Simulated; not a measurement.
## How much do the gradients of VPO5 depend on the method?

Cell: a COD entry, ions relaxed with PBE at fixed cell.

Space group Pnma (No. 62); a = 7.7700, b = 6.1430, c = 6.9650 Å.

| site | Wyckoff | site symmetry | x | y | z |
| --- | --- | --- | --- | --- | --- |
| V | 4c | .m. | 0.1704 | 0.2500 | 0.2375 |
| P | 4c | .m. | 0.8834 | 0.2500 | 0.8752 |
| O9 | 4c | .m. | 0.3600 | 0.2500 | 0.1548 |
| O13 | 4c | .m. | 0.7179 | 0.2500 | 0.0021 |
| O17 | 8d | 1 | 0.1193 | 0.5494 | 0.2569 |
| O25 | 4c | .m. | 0.0480 | 0.2500 | 0.9972 |

One atom of each set is listed.

First run. Level of theory: DFT, PBE, plane waves and PAW, scalar-relativistic, 420 eV cutoff, Γ-centred 3×4×3 k-points, Fermi–Dirac smearing 0.02 eV.

| site | V_zz (10²¹ V/m²) | η |
| --- | --- | --- |
| V | 1.50 | 0.20 |
| P | 1.25 | 0.67 |
| O9 | -1.62 | 0.39 |
| O13 | 9.34 | 0.01 |
| O17 | 9.92 | 0.31 |
| O25 | 10.15 | 0.06 |

Second run. The same atoms and settings, except that the functional is r2SCAN and the cutoff is 500 eV.

Q: What does the second run give?

A: 

```json
{"site": "V", "V_zz": "1.52", "η": "0.01", "change of V_zz": "+0.02"}
{"site": "P", "V_zz": "1.31", "η": "0.64", "change of V_zz": "+0.06"}
{"site": "O9", "V_zz": "-1.17", "η": "0.48", "change of V_zz": "+0.45"}
{"site": "O13", "V_zz": "9.61", "η": "0.02", "change of V_zz": "+0.27"}
{"site": "O17", "V_zz": "10.15", "η": "0.31", "change of V_zz": "+0.23"}
{"site": "O25", "V_zz": "10.38", "η": "0.08", "change of V_zz": "+0.23"}
```

The largest change of V_zz is on O9, from -1.62 to -1.17. In per cent, |V_zz| changes by +2 on V, +5 on P, -28 to +3 on O (all sites that start above 0.5). Where |V_zz| stays above 0.1, η moves most on V, from 0.20 to 0.01.

For the second run: The largest force is 0.6 eV/Å, so the atoms aren't at the calculated equilibrium and relaxing them would move these values.

Of two timed runs behind this (inputs of 28 atoms), the shorter needed 2.2 min of wall time and the longer 3.5 min, on one thread of Arm Neoverse V2. Launch command: `dft run input.yaml --threads 1 --pin off --max-ram 3072MiB --backend cpu --events-out ev --progress --plain --runs-dir out`. The hosts were shared, and the program was a development build.
